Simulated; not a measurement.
ZrH2:

```
Zr H
1.0
     0.00000    2.40923    2.40923
     2.40923    0.00000    2.40923
     2.40923    2.40923    0.00000
Zr H
1 2
Cartesian
  0.0000 0.0000 0.0000
  1.2046 1.2046 1.2046
  3.6138 3.6138 3.6138
```

The cell is a database's computed one.

| Item | Value |
| --- | --- |
| Program | unnamed code |
| Task | single point |
| Functional | PBE |
| Potentials or basis | all-electron LAPW, scalar-relativistic |
| Cutoff | 247 eV (chosen from the basis error) |
| Basis error allowed | 0.001 eV/atom |
| k mesh | 10 × 10 × 10 |
| Occupations | fermi-dirac, width 0.05 eV |
| Spin | no spin polarisation |

On this cell: pressure -0.8 GPa; largest force zero by symmetry; band gap on the k mesh none (metal or under the smearing width).

The same run follows on a disturbed copy (atoms moved at random, drawn with an rms of 0.05 Å):

```
CELL_PARAMETERS angstrom
0.00000 2.40923 2.40923
2.40923 0.00000 2.40923
2.40923 2.40923 0.00000
ATOMIC_POSITIONS crystal
Zr 0.00908 0.98906 0.99381
H 0.24951 0.25506 0.25032
H 0.75775 0.74957 0.73269
```

Problem. What does the disturbed cell give?

Solution. The energy (extrapolated to zero smearing) moves by +3.4 meV/atom; pressure -0.7 GPa; largest force 0.295 eV/Å; band gap on the k mesh none (metal or under the smearing width).

Forces in eV/Å, atoms in the order of the input:
```
Zr   0.197 -0.157  0.153
H   -0.249  0.025 -0.061
H    0.053  0.132 -0.092
```

Stress tensor (GPa, compression positive):
```
-0.70  0.10 -0.38
 0.10 -0.71 -1.24
-0.38 -1.24 -0.71
```

The runs don't all hold the same shells in valence.

Time and hardware: of two timed runs behind this (PBE single point; inputs of 3 atoms), the shorter took 6.3 s of wall time and the longer 73 s, on 2 threads of Intel Xeon Platinum 8259CL (Skylake/Cascade Lake). Launch command: `dft run input.yaml --threads 2 --pin off --max-ram 6144MiB --backend cpu --events-out ev --progress --plain --runs-dir out`. The hosts were shared with other jobs. The program was a development build.
